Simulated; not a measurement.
Ionic part of the dielectric constant of AlGaN₂ at 22 GPa, mode by mode

Level of theory: DFT PBEsol, scalar-relativistic, plane waves, PAW. Settings: 420 eV plane-wave cutoff, Γ-centred 12×12×6 mesh, fixed occupations. No spin polarisation. Phonons by linear response, acoustic sum rule imposed.

Symmetry: P3m1, No. 156, trigonal system. The conventional cell has a = 3.053 Å, b = 3.053 Å, c = 4.934 Å, α = 90.00°, β = 90.00°, γ = 120.00°. Around Al (site symmetry 3m) lie 4 N at 1.84 to 1.85 Å. Ga (site symmetry 3m) has 4 N at 1.88 to 1.90 Å as nearest neighbours. N (site symmetry 3m) is surrounded by 3 Al at 1.85 Å and 1 Ga at 1.90 Å. N (site symmetry 3m) is surrounded by 1 Al at 1.84 Å and 3 Ga at 1.88 Å.

Other phases may be more stable at this pressure.

The primitive cell has V = 39.82 Å³ and ε∞,yy = 4.856. Each polar mode adds Δε = (4.92064×10⁷/V)·S/ν² along y, with S its oscillator strength in e²/amu, ν in cm⁻¹ and V in Å³.

Task: From these modes, find each Δε and ε0,yy.
```
ν (cm⁻¹) S_yy (e²/amu)
   173.5        0.00025
   645.7         0.6209
   733.9         0.6257
```

Result:
```csv
ν (cm⁻¹),Δε
173.5,0.01
645.7,1.84
733.9,1.44
```

The sum is 3.286, so ε0,yy = 8.14; the run's tensor has 8.14.

Task: Where do the longitudinal modes lie for a wave vector along y?

Result: At 174, 683, 898 cm⁻¹. The Lyddane–Sachs–Teller product Π(ν_LO/ν_TO)² = 1.68 matches ε0/ε∞ = 1.68.

Whether AlGaN2 exists in this form wasn't checked.

Cost: 1 run of about 2.6 core-minutes, on Intel Xeon 6975P-C (Granite Rapids) (shared hosts).

The in-plane ionic response comes almost entirely from the two upper modes. Their oscillator strengths are nearly equal, so the larger Δε of the 645.7 cm⁻¹ mode reflects its lower frequency: a softer mode is displaced further by the same field. The mode at 173.5 cm⁻¹ probably descends from the low nonpolar E₂ vibration of wurtzite, which cation ordering makes only faintly polar. The two strong modes suggest vibrations weighted towards the Ga–N and Al–N bilayers respectively, with the lighter Al and its stiffer bonds to N favouring the higher frequency, though eigenvectors would be needed to confirm this.

The longitudinal shifts don't follow the individual strengths. The macroscopic field couples the two polar vibrations, so the upper longitudinal mode, at 898 cm⁻¹, takes up most of the collective polarisation, while the lower one stays between the two transverse frequencies. Trigonal symmetry makes the static response the same throughout the basal plane, but the response along the polar axis involves A₁ modes and can't be inferred from these data.
